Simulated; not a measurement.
# YHSe: under pressure

One table from this session's results is given with a row withheld; the runs are named, their logs left out.

Method: DFT PBE, scalar-relativistic, plane waves, PAW.

2 further runs of the same task are left out: 2 set aside as unsound or not needed.

### The structure to begin with

Symmetry: P-6m2, No. 187, hexagonal system. Conventional cell: a = 3.844 Å, b = 3.844 Å, c = 3.917 Å, α = 90.00°, β = 90.00°, γ = 120.00°. Y (site symmetry -6m2) has 3 H at 2.22 Å and 6 Se at 2.96 Å as nearest neighbours. H (site symmetry -6m2) has 3 Y at 2.22 Å as nearest neighbours. Se (site symmetry -6m2) is surrounded by 6 Y at 2.96 Å and 6 H at 2.96 Å.

Coordinates:

```xyz
3
Lattice="3.8443 0.0000 0.0000 -1.9221 3.3292 0.0000 0.0000 0.0000 3.9169" Properties=species:S:1:pos:R:3 pbc="T T T"
Y     0.0000    0.0000    0.0000
H     0.0000    2.2195    0.0000
Se    1.9221    1.1097    1.9585
```

It goes back to an entry of the Materials Project, which need not be the stable form.

This cell was relaxed beforehand with the same method: volume 16.71 Å³/atom, gap on the mesh 1.54 eV.

Set-up of the first run:

Contents of input.yaml:

```yaml
crystal:
  lattice:
    - [3.8689796958, 0.0, 0.0]
    - [-1.9344898479, 3.3506347033, 0.0]
    - [0.0, 0.0, 3.9420847378]
  atoms:
    - { symbol: "Y", position: [0.0, 0.0, 0.0] }
    - { symbol: H, position: [0.3333333333, 0.6666666667, 0.0] }
    - { symbol: Se, position: [0.6666666667, 0.3333333333, 0.5] }
basis:
  ecutwfc: 420
kpoints:
  mp_grid: { grid: [9, 9, 8] }
hamiltonian:
  xc: pbe
scf:
  occupations: { method: gaussian, width: 0.02 }
output:
  forces: true
  stress: true
  eigenvalues: true
relax:
  adjacent_minimum: "off"
  f_tol: 0.008
  max_steps: 50
  cell: { stress_tol: 0.08, p_target: -2.0 }
```

Steps of the session up to this table: -2 GPa; The gap over the whole zone at -2 GPa; Target pressure 2 GPa; Band edges over the zone at 2 GPa; 5 GPa; The gap over the whole zone at 5 GPa; 10 GPa; Band edges over the zone at 10 GPa; Target pressure 20 GPa; The gap over the whole zone at 20 GPa; Relaxing at 40 GPa; The gap over the whole zone at 40 GPa.

One table of the session follows, with a row left open; its other results are not shown here.

It belongs to the step «Volume, cell and gap against pressure». Lengths are those of the vectors of the cell that was run:

| P (GPa) | V (Å³/atom) | a (Å) | b (Å) | c (Å) | ΔH (eV/atom) |
| --- | --- | --- | --- | --- | --- |
| -2 | 17.13 | 3.876 | 3.876 | 3.951 | -0.211 |
| 0 | 16.71 | 3.844 | 3.844 | 3.917 | 0.000 |
| 2 | ? | ? | ? | ? | ? |
| 5 | 15.82 | 3.776 | 3.776 | 3.845 | 0.507 |
| 10 | 15.13 | 3.720 | 3.720 | 3.788 | 0.990 |
| 20 | 14.08 | 3.631 | 3.631 | 3.699 | 1.899 |
| 40 | 12.68 | 3.504 | 3.504 | 3.576 | 3.563 |

**Question.** Estimate the row for P (GPa) = 2.

Worked estimate for «V (Å³/atom)». A straight line through the neighbours (0, 16.71) and (5, 15.82) gives 16.71 + (15.82 − 16.71) × (2 − 0) / (5 − 0) = 16.35; a parabola fitted to 4 rows on both sides gives 16.33.

As computed: V (Å³/atom): 16.33; a (Å): 3.815; b (Å): 3.815; c (Å): 3.886; ΔH (eV/atom): 0.206. In «V (Å³/atom)» the line misses by +0.02 and the parabola by 0.00.

ΔH is E + PV over the energy at zero pressure; a, b and c are the vectors of the computed cell.

Limits of these values: Other structures may take over in this range; these runs cannot find them.

Run times: 14 timed runs behind this (inputs of 3 atoms) needed 7.5 to 42 s of wall time each (median 16 s), on 1 to 4 threads of Arm Neoverse V2 (where recorded). Of these: PBE cell relaxation, 7.5 s on 4 threads. Some hosts were shared, so the times are rough. The program was a development build.
